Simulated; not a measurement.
# Perturbing Au

Base: an entry of the Crystallography Open Database (COD), whose atoms a relaxation with PBE at fixed cell left in place.

```
CELL_PARAMETERS angstrom
2.90000 0.00000 0.00000
-1.45000 2.51147 0.00000
0.00000 0.00000 4.88000
ATOMIC_POSITIONS crystal
Au 0.33333 0.66667 0.75000
Au 0.66667 0.33333 0.25000
```

Sites (sets of like atoms) are named by element and the number of their first atom in this list.

Computed with an electronic-structure code: DFT, PBE, plane waves and PAW, scalar-relativistic, 420 eV cutoff, Γ-centred 18×18×10 k-points, Fermi–Dirac smearing 0.05 eV.

Q: Variant: z stretched by 1 %, ions relaxed. What happens to the gradients (10²¹ V/m²)?

A: 

```
site  atoms  V_zz base  η base  V_zz variant  η variant
  Au   1, 2       1.14    0.00          1.34       0.00
```

The largest change of V_zz is on Au, from 1.14 to 1.34.

The run finds no gap above 0.1 eV (a metal, or nearly one), so the gradients can move by 10 % or more with the k-mesh. Spin–orbit coupling is left out, which by the program's warning shifts gradients at and beside heavy atoms such as Au by some per cent, and by up to a factor of two.

Of two timed runs behind this (inputs of 2 atoms), the shorter took 12 s of wall time and the longer 13 s, on one thread of Arm Neoverse V1. Launch command: `dft run input.yaml --threads 1 --pin off --max-ram 3072MiB --backend cpu --events-out ev --progress --plain --runs-dir out`. The hosts were shared, and the program was a development build.
